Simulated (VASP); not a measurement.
Runs of VASP 6.6.1 on BP. The structure is hexagonal, space group P6_3mc (No. 186). The conventional cell has a = 3.188 Å, b = 3.188 Å, c = 5.290 Å, α = 90.00°, β = 90.00°, γ = 120.00°. Around P (site symmetry 3m) lie 4 B at 1.96 to 1.98 Å. Around B (site symmetry 3m) lie 4 P at 1.96 to 1.98 Å. Measurements of this composition are mostly on another form, of space group No. 216.

| share of exact exchange | gap on the mesh (eV) | pressure (GPa) | largest force (eV/Å) |
| --- | --- | --- | --- |
| 0.4 | 3.72 | -3.3 | 0.04 |
| 0.3 | 3.11 | -2.1 | 0.04 |
| 0.5 | (a) | (b) | 0.05 |
| 0.2 | 2.50 | (c) | 0.03 |
| 0.25 | 2.80 | -1.5 | 0.03 |

Alike in all rows: task single point; level PBE0(alpha); potentials or basis VASP PAW PBE potentials, release 64 (P, B); no spin polarisation; cell as given; k mesh 5 × 5 × 3; cutoff (eV) 520; smearing fermi-dirac 0.05 eV; the mesh is coarse, so values aren't converged.

Question: Estimate the missing entries.

Answer: (a) 4.35; (b) -4.4; (c) -0.9.

Caveats: all runs use coarse meshes; the PAW data sets were made with another functional, which shifts forces and pressure a little; an odd mesh through Γ misses points on the zone boundary, where band edges often lie.

Cost: 5 timed runs behind this (PBE0(alpha) single point; inputs of 4 atoms) took 3.6 to 4.4 min of wall time each (median 4 min), on one MPI rank of Intel Xeon Platinum 8375C (Ice Lake). Launch command: `mpirun -np 1 vasp_std > vasp.out`. The hosts were shared with other jobs, which can slow a run.
